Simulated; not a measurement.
# Telling polymorphs of Ge3N4 apart by Ge-73

Level of theory: DFT, r2SCAN, plane waves and PAW, scalar-relativistic, 500 eV cutoff. Q(Ge-73) = -196.0 mb, I = 9/2. The cells come from the Materials Project (computed, not necessarily observed phases), with the atoms as given or relaxed (PBE, cell held). Spin–orbit coupling is left out.

Q: Rank the structures by their largest Ge-73 |C_Q|, smallest first.
A.
Ge3N4
Space group P31c (No. 159); a = 8.2234, c = 5.9460 Å, γ = 120.00°.

```csv
site,Wyckoff,site symmetry,x,y,z
Ge1,6c,1,0.1676,0.2534,0.0237
Ge2,6c,1,0.4886,0.5710,0.7269
N13,6c,1,0.6801,0.9968,0.7702
N15,6c,1,0.6116,0.6564,0.9992
N20,2a,3..,0.0000,0.0000,0.0244
N26,2b,3..,0.6667,0.3333,0.1655
```
B.
Ge3N4
Space group P6_3/m (No. 176); a = 8.0509, c = 3.0835 Å, γ = 120.00°.

```
site  Wyckoff  site symmetry       x       y       z
  Ge       6h            m..  0.8314  0.2379  0.7500
  N7       2c           -6..  0.6667  0.3333  0.7500
  N9       6h            m..  0.6702  0.9751  0.7500
```

A: B (13.1 MHz), A (17.4 MHz).

Run times: of two timed runs behind this (inputs of 14 to 28 atoms), the shorter needed 55 s of wall time and the longer 2.9 min, on one thread of Intel Xeon Platinum 8259CL (Skylake/Cascade Lake). The hosts were shared, so the times are rough. The program was a development build.
